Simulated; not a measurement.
Geometry optimisation: input, command and trajectory.

```yaml
crystal:
  lattice:
    - [3.2740336417, -3.4272911929, 0.0]
    - [3.2740336417, 3.4272911929, 0.0]
    - [0.0, 0.0, 3.1111878621]
  atoms:
    - { symbol: Al, position: [0.5, 0.5, 0.5] }
    - { symbol: Sb, position: [0.0, 0.0, 0.0] }
    - { symbol: O, position: [0.6873430675, 0.6873430675, 0.0] }
    - { symbol: O, position: [0.8022489993, 0.1977510007, 0.5] }
    - { symbol: O, position: [0.1977510007, 0.8022489993, 0.5] }
    - { symbol: O, position: [0.3126569325, 0.3126569325, 0.0] }
basis:
  ecutwfc: 420
kpoints:
  mp_grid: { grid: [6, 6, 10] }
hamiltonian:
  xc: pbe
scf:
  occupations: { method: gaussian, width: 0.02 }
output:
  forces: true
  stress: true
  eigenvalues: true
relax:
  adjacent_minimum: "off"
  f_tol: 0.01
  max_steps: 30
  cell: { stress_tol: 0.1, fix: [volume] }
```

```bash
dft run input.yaml --threads 1 --pin off --max-ram 2560MiB --backend cpu --events-out ev --progress --plain --runs-dir out
```

Computed with an electronic-structure code, DFT PBE, scalar-relativistic, plane waves, PAW.

The volume is held at 1.1 times that of the relaxed cell.

Of 8 frames 7 are shown, positions in Å and forces in eV/Å; the SCF threshold varies from step to step. Steps run on the plane waves of an earlier cell, with a Pulay correction in the pressure. The basis is chosen afresh for the last frame, the zero of the energies, and at times for earlier ones too; energy and pressure step there, also at an unchanged geometry.

```xyz
6
Lattice="3.2740 -3.4273 0.0000 3.2740 3.4273 0.0000 0.0000 0.0000 3.1112" Properties=species:S:1:pos:R:3:forces:R:3 pbc="T T T" step=1 free_energy_over_end_meV_per_atom=2.31 pressure_GPa=-14.67
Al    3.2740    0.0000    1.5556    0.0000    0.0000    0.0000
Sb    0.0000    0.0000    0.0000    0.0000    0.0000    0.0000
O     4.5008    0.0000    0.0000   -0.0136    0.0000    0.0000
O     3.2740   -2.0718    1.5556    0.0000   -0.2840    0.0000
O     3.2740    2.0718    1.5556    0.0000    0.2840    0.0000
O     2.0473    0.0000    0.0000    0.0136    0.0000    0.0000
6
Lattice="3.2740 -3.4326 0.0000 3.2740 3.4326 0.0000 0.0000 0.0000 3.1064" Properties=species:S:1:pos:R:3:forces:R:3 pbc="T T T" step=2 free_energy_over_end_meV_per_atom=1.53 pressure_GPa=-14.33
Al    3.2740    0.0000    1.5532    0.0000    0.0000    0.0000
Sb    0.0000    0.0000    0.0000    0.0000    0.0000    0.0000
O     4.5015    0.0000    0.0000   -0.0644    0.0000    0.0000
O     3.2740   -2.0824    1.5532    0.0000   -0.1611    0.0000
O     3.2740    2.0824    1.5532    0.0000    0.1611    0.0000
O     2.0466    0.0000    0.0000    0.0644    0.0000    0.0000
6
Lattice="3.2648 -3.4751 0.0000 3.2648 3.4751 0.0000 0.0000 0.0000 3.0771" Properties=species:S:1:pos:R:3:forces:R:3 pbc="T T T" step=3 free_energy_over_end_meV_per_atom=0.15 pressure_GPa=-12.91
Al    3.2648    0.0000    1.5385    0.0000    0.0000    0.0000
Sb    0.0000    0.0000    0.0000    0.0000    0.0000    0.0000
O     4.4819    0.0000    0.0000   -0.0293    0.0000    0.0000
O     3.2648   -2.1264    1.5385    0.0000   -0.0232    0.0000
O     3.2648    2.1264    1.5385    0.0000    0.0232    0.0000
O     2.0476    0.0000    0.0000    0.0293    0.0000    0.0000
6
Lattice="3.2664 -3.4713 0.0000 3.2664 3.4713 0.0000 0.0000 0.0000 3.0790" Properties=species:S:1:pos:R:3:forces:R:3 pbc="T T T" step=4 free_energy_over_end_meV_per_atom=0.14 pressure_GPa=-12.92
Al    3.2664    0.0000    1.5395    0.0000    0.0000    0.0000
Sb    0.0000    0.0000    0.0000    0.0000    0.0000    0.0000
O     4.4827    0.0000    0.0000    0.0097    0.0000    0.0000
O     3.2664   -2.1252    1.5395    0.0000    0.0135    0.0000
O     3.2664    2.1252    1.5395    0.0000   -0.0135    0.0000
O     2.0500    0.0000    0.0000   -0.0097    0.0000    0.0000
6
Lattice="3.2665 -3.4718 0.0000 3.2665 3.4718 0.0000 0.0000 0.0000 3.0785" Properties=species:S:1:pos:R:3:forces:R:3 pbc="T T T" step=5 free_energy_over_end_meV_per_atom=0.13 pressure_GPa=-12.93
Al    3.2665    0.0000    1.5392    0.0000    0.0000    0.0000
Sb    0.0000    0.0000    0.0000    0.0000    0.0000    0.0000
O     4.4833    0.0000    0.0000   -0.0008    0.0000    0.0000
O     3.2665   -2.1249    1.5392    0.0000    0.0002    0.0000
O     3.2665    2.1249    1.5392    0.0000   -0.0002    0.0000
O     2.0496    0.0000    0.0000    0.0008    0.0000    0.0000
6
Lattice="3.2665 -3.4718 0.0000 3.2665 3.4718 0.0000 0.0000 0.0000 3.0785" Properties=species:S:1:pos:R:3:forces:R:3 pbc="T T T" step=6 free_energy_over_end_meV_per_atom=0.00 pressure_GPa=-12.92
Al    3.2665    0.0000    1.5392    0.0000    0.0000    0.0000
Sb    0.0000    0.0000    0.0000    0.0000    0.0000    0.0000
O     4.4833    0.0000    0.0000   -0.0006    0.0000    0.0000
O     3.2665   -2.1249    1.5392    0.0000   -0.0007    0.0000
O     3.2665    2.1249    1.5392    0.0000    0.0007    0.0000
O     2.0496    0.0000    0.0000    0.0006    0.0000    0.0000
6
Lattice="3.2659 -3.4753 0.0000 3.2659 3.4753 0.0000 0.0000 0.0000 3.0759" Properties=species:S:1:pos:R:3:forces:R:3 pbc="T T T" step=8 free_energy_over_end_meV_per_atom=0.00 pressure_GPa=-12.81
Al    3.2659    0.0000    1.5379    0.0000    0.0000    0.0000
Sb    0.0000    0.0000    0.0000    0.0000    0.0000    0.0000
O     4.4822    0.0000    0.0000    0.0001    0.0000    0.0000
O     3.2659   -2.1280    1.5379    0.0000    0.0005    0.0000
O     3.2659    2.1280    1.5379    0.0000   -0.0005    0.0000
O     2.0496    0.0000    0.0000   -0.0001    0.0000    0.0000
```

The run took 64 s on 1 thread of Arm Neoverse V2, on a shared host, peak memory 0.41 GiB.